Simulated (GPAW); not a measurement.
A calculation with GPAW 26.7.0 of TiSi (native input, structure from a POSCAR):

The input run.py:

```python
from ase.io import read
from gpaw import PW
from gpaw.dft import DFT

atoms = read('POSCAR')

dft = DFT(atoms,
          mode=PW(600),
          xc='PBE',
          kpts={'size': (7, 10, 10), 'gamma': True},
          occupations={'name': 'fermi-dirac', 'width': 0.05},
          nbands=18,
          convergence={'density': 1e-05, 'energy': 1e-05},
          maxiter=150,
          txt='gpaw.txt')
print(f'Energy: {dft.calculate_energy():.6f} eV')
print('Forces (eV/A):')
print(dft.calculate_forces().round(4))
print('Stress (eV/A^3):', dft.calculate_stress().round(6))
dft.write_gpw_file('gs.gpw')
```

Contents of POSCAR:

```
TiSi
1.0
    3.7989490000      0.0000000000      0.0000000000
    0.0000000000      1.8066970000      2.1394810000
    0.0000000000     -1.8066970000      2.1394810000
Ti Si
1 1
Direct
    0.0000000000      0.0448360000      0.0448360000
    0.5000000000      0.5566640000      0.5566640000
```

Potentials or basis: GPAW PAW data sets (gpaw-data 1.2.1), pw.

The run is started by

```bash
$ OMP_NUM_THREADS=1 python run.py
```

The cell comes from a database or a generator and needn't be the stable form of this composition.

**Question.** Write the same calculation in another form: ASE script, structure typed inline.

**Answer.** As run:

Contents of run.py:

```python
from ase import Atoms
from ase.dft.bandgap import bandgap
from ase.io import write
from ase.units import Bohr, GPa
from gpaw import GPAW, PW
from gpaw.elf import elf_from_dft_calculation

atoms = Atoms(['Ti', 'Si'],
              cell=[[3.798949, 0.0, 0.0],
                    [0.0, 1.806697, 2.139481],
                    [0.0, -1.806697, 2.139481]],
              scaled_positions=[[0.0, 0.044836, 0.044836],
                                [0.5, 0.556664, 0.556664]],
              pbc=True)

calc = GPAW(mode=PW(600),
            xc='PBE',
            kpts={'size': (7, 10, 10), 'gamma': True},
            occupations={'name': 'fermi-dirac', 'width': 0.05},
            nbands=18,
            convergence={'density': 1e-05, 'energy': 1e-05},
            maxiter=150,
            txt='gpaw.txt')
atoms.calc = calc
energy = atoms.get_potential_energy()
forces = atoms.get_forces()
stress = atoms.get_stress()
calc.write('gs.gpw')
write('result.traj', atoms)
print(f'Energy: {energy:.6f} eV')
print('Forces (eV/A):')
print(forces.round(4))
print('Stress (GPa):', (stress / GPa).round(3))
print('Fermi level:', round(calc.get_fermi_level(), 4), 'eV')
print(f'Gap: {bandgap(calc)[0]:.4f} eV, direct: {bandgap(calc, direct=True)[0]:.4f} eV')

# fields on the real-space grid
write('density.cube', atoms, data=calc.get_pseudo_density() * Bohr**3)
write('potential.cube', atoms, data=calc.get_electrostatic_potential())
write('elf.cube', atoms, data=elf_from_dft_calculation(calc).data)
```

Potentials or basis: GPAW PAW data sets (gpaw-data 1.2.1), pw.

Run with:

```sh
$ OMP_NUM_THREADS=1 python run.py
```

Both were run:

|  | native input, structure from a POSCAR | ASE script, structure typed inline |
| --- | --- | --- |
| Pressure | -0.1 GPa | -0.1 GPa |
| Largest force | 0.045 eV/Å | 0.045 eV/Å |
| Band gap on the k mesh | none (metal or under the smearing width) | none (metal or under the smearing width) |

Keys that steer only the numerical path or the files written may differ.

Run times: of two timed runs behind this (PBE single point; inputs of 2 atoms), the shorter took 27 s of wall time and the longer 28 s, on one thread of Arm Neoverse V2. The hosts were shared with other jobs, which can slow a run.
